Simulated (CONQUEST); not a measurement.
The system is AlAs.

```
As Al
1.0
     4.00279    0.00000    0.00000
     0.00000    4.00279    0.00000
     0.00000    0.00000    5.66080
As Al
2 2
Direct
  0.48721 0.99773 0.74956
  0.98721 0.49773 0.24956
  0.49869 0.50445 0.49266
  0.99869 0.00445 0.99266
```

The cell isn't the ideal one: atoms moved at random, drawn with an rms of 0.05 Å.

Program: CONQUEST 1.3. Alike in all runs: task single point; level PBE; no spin polarisation; cell atoms moved at random, drawn with an rms of 0.05 Å; k mesh 7 × 7 × 5; smearing fermi-dirac 0.05 eV.

**Question.** Order these runs on this cell by their pressure, lowest first.
A. potentials or basis PseudoDojo NC PBE, SZP, grid cutoff 120 Ha
B. potentials or basis PseudoDojo NC PBE, SZ, grid cutoff 120 Ha
C. potentials or basis PseudoDojo NC PBE, DZP, multi-site functions of range 10 bohr, grid cutoff 120 Ha

**Answer.** C (3.5 GPa), A (6.6 GPa), B (8.2 GPa).

Caveats: the basis of atomic orbitals isn't converged, which shifts pressures, moduli and gaps; the atomic basis is small (some runs); the box holds several primitive cells, so bands are folded and the points are those of the box's own zone (some runs); multi-site functions contract the basis, which raises the energy a little and makes forces and stress less exact (some runs).

Timing: 3 timed runs behind this (PBE single point) needed 10 to 89 s of wall time each, on one thread of Intel Xeon Gold 6455B (Sapphire Rapids) or Intel Xeon Platinum 8559C (Emerald Rapids). Launch command: `Conquest`. The hosts were shared with other jobs.
